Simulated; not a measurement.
# K2ThMo3O12 — electric field gradients

The cell is a refined structure from the COD, ions relaxed with PBE at fixed cell.

Space group C2/c (No. 15); a = 17.6490, b = 12.1430, c = 5.3688 Å, β = 105.76°.

```
site  Wyckoff  site symmetry       x       y       z
   K       8f              1  0.6673  0.8778  0.9229
  Th       4e              2  0.5000  0.3716  0.2500
 Mo7       4e              2  0.5000  0.1427  0.7500
 Mo9       8f              1  0.8430  0.8889  0.6017
 O13       8f              1  0.9257  0.9603  0.8485
 O17       8f              1  0.4257  0.0601  0.5646
 O21       8f              1  0.7746  0.9718  0.3884
 O25       8f              1  0.7929  0.7996  0.7501
 O29       8f              1  0.4575  0.2271  0.9608
 O33       8f              1  0.6093  0.6883  0.6013
```

One atom of each set is listed; the run and its k-mesh use a cell of 36 atoms with edges of 10.71, 10.71, 5.37 Å.

All values are calculated (DFT, PBE, plane waves and PAW, scalar-relativistic, 420 eV cutoff, Γ-centred 2×2×4 k-points, Fermi–Dirac smearing 0.02 eV), not measured.

C_Q = eQV_zz/h, which is 24.18 MHz for Q = 1 b and V_zz = 10²¹ V/m²; η = (V_xx − V_yy)/V_zz.

K-39: I = 3/2, Q = 60.30 mb; Mo-97: I = 5/2, Q = 255.0 mb; 17O: I = 5/2, Q = -25.58 mb. Nuclear quadrupole moments: year-2017 set (Pyykkö).

(1) Give the quadrupolar parameters of the distinct sites.

Answers

(1) 

```
site  atoms                                                     first shell  V_zz (10²¹ V/m²)     η  C_Q (MHz)
   K      4                                              8 O at 2.67–2.93 Å              1.20  0.69       1.75
  Th      2                                              8 O at 2.33–2.56 Å            -16.72  0.94          –
 Mo7      2                                              4 O at 1.73–1.83 Å              2.33  0.93       14.4
 Mo9      4                     4 O at 1.73–1.89 Å; also 3 O at 2.77–3.09 Å              6.24  0.72       38.5
 O13      4        1 Mo at 1.89 Å, 2 Th at 2.45–2.56 Å; also 1 Mo at 2.90 Å              3.60  0.24      -2.23
 O17      4                         1 Mo at 1.73 Å; also 2 K at 2.77–2.79 Å             -2.12  0.19       1.31
 O21      4         1 Mo at 1.74 Å; also 2 K at 2.67–2.93 Å, 1 Mo at 2.77 Å             -2.35  0.38       1.45
 O25      4                         1 Mo at 1.73 Å; also 2 K at 2.75–2.79 Å             -2.24  0.25       1.38
 O29      4  1 Mo at 1.83 Å, 1 Th at 2.33 Å, angle 136°; also 1 K at 2.76 Å              3.41  0.66      -2.11
 O33      4              1 Mo at 1.81 Å; also 1 Th at 2.39 Å, 1 K at 2.89 Å              2.99  0.94      -1.85
```

At O13 V_zz points along its shortest bond, to Mo (within 9°).

Th has no stable isotope with a ground-state quadrupole moment in the table, so no C_Q is given.

Spin–orbit coupling is left out, which shifts gradients on Th by tens of per cent. Where η is near 1 the sign of V_zz means little.

A run of the calculation behind this (36 atoms in its input) needed 6.3 min of wall time on one thread of Arm Neoverse V2. The command was `dft run input.yaml --threads 1 --pin off --max-ram 3072MiB --backend cpu --events-out ev --progress --plain --runs-dir out`. The host was shared, and the program was a development build.
